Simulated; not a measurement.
Runs of the program on HgS. It takes space group F-43m (No. 216, cubic). Conventional cell: a = 5.852 Å, b = 5.852 Å, c = 5.852 Å, α = 90.00°, β = 90.00°, γ = 90.00°. Around Hg (site symmetry -43m) lie 4 S at 2.53 Å. S (site symmetry -43m) has 4 Hg at 2.53 Å as nearest neighbours. Measurements of this composition are mostly on another form, of space group No. 152.

| task | level | potentials or basis | spin | cell | k mesh | cutoff (eV) | smearing | points for each segment of the path | driver | temperature | other keys | mesh quality | gap on the mesh (eV) | pressure (GPa) | moment (μB) |
| --- | --- | --- | --- | --- | --- | --- | --- | --- | --- | --- | --- | --- | --- | --- | --- |
| band structure | r2SCANh | built-in PAW | off | as given | 5 × 5 × 5 | 500 | fermi-dirac 0.05 eV | 4 | - | - | - | not flagged | 0.36 | 2.0 | - |
| density of states | PBEsol | PseudoDojo PBEsol stringent | collinear, ferromagnetic start | atoms moved at random, drawn with an rms of 0.02 Å | 6 × 6 × 6 | 1197 | gaussian 0.01 eV | - | chain | - | scf.mixing.algorithm = anderson; scf.mixing.beta = 0.9 | not flagged | 0.00 | 0.7 | 0.00 |
| single point | HSE03 | built-in PAW large core | off | as given | 4 × 4 × 4 | 420 | gaussian 0.02 eV | - | - | - | - | coarse | 0.29 | 2.7 | - |
| ladder of functionals | BLYP+D3(BJ)+ATM | built-in PAW polarizable | off | as given | 8 × 8 × 8 | 420 | tetrahedron | - | chain | - | kpoints.mp_grid.shift = [0.5, 0.5, 0.5] | not flagged | 0.36 | 3.4 | - |
| band structure | rPW86-PBE+rVV10 | built-in PAW accurate | non-collinear, program default start | as given | 8 × 8 × 8 | 1000 | cold 0.05 eV | 14 | chain | - | - | not flagged | (a) | 5.1 | 0.00 |
| single point | HSE03 | built-in PAW large core | off | as given | 4 × 4 × 4 | 420 | gaussian 0.02 eV | - | chain | - | - | coarse | 0.29 | 2.7 | - |

Problem. Fill in the values left out.

Solution. (a) none.

Caveats: some runs use coarse meshes; spin-orbit coupling is left out, which moves the levels of the heavy elements; the thresholds are loose for stress (some runs); the PAW data sets come from PBE, with cores solved anew for the run's functional, which leaves a small shift of forces and pressure (some runs); this set keeps more shells in the core, which shifts pressures and gaps (some runs); the potentials were made for another functional, which shifts forces and pressure (some runs); the starting moments weren't kept (some runs); with tetrahedron occupations forces and stress needn't match the slope of the energy (some runs).

A k mesh can miss the band edges, and the runs leave out spin-orbit coupling on Hg.

The runs don't all hold the same shells in valence.

Time and hardware: 6 timed runs behind this (inputs of 2 atoms) took 3.4 s to 2.8 min of wall time each (median 38 s), on 2 threads of Arm Neoverse V1 or Arm Neoverse V2. Among them: HSE03 single point (2 runs), 7.5 to 8.5 s each; r2SCANh band structure, 2.8 min. Launch command of the longest: `dft run input.yaml --threads 2 --pin off --max-ram 5632MiB --backend cpu --events-out ev --progress --plain --runs-dir out`. The times give a sense of scale, and aren't a controlled comparison. The hosts were shared, and the program was a development build.
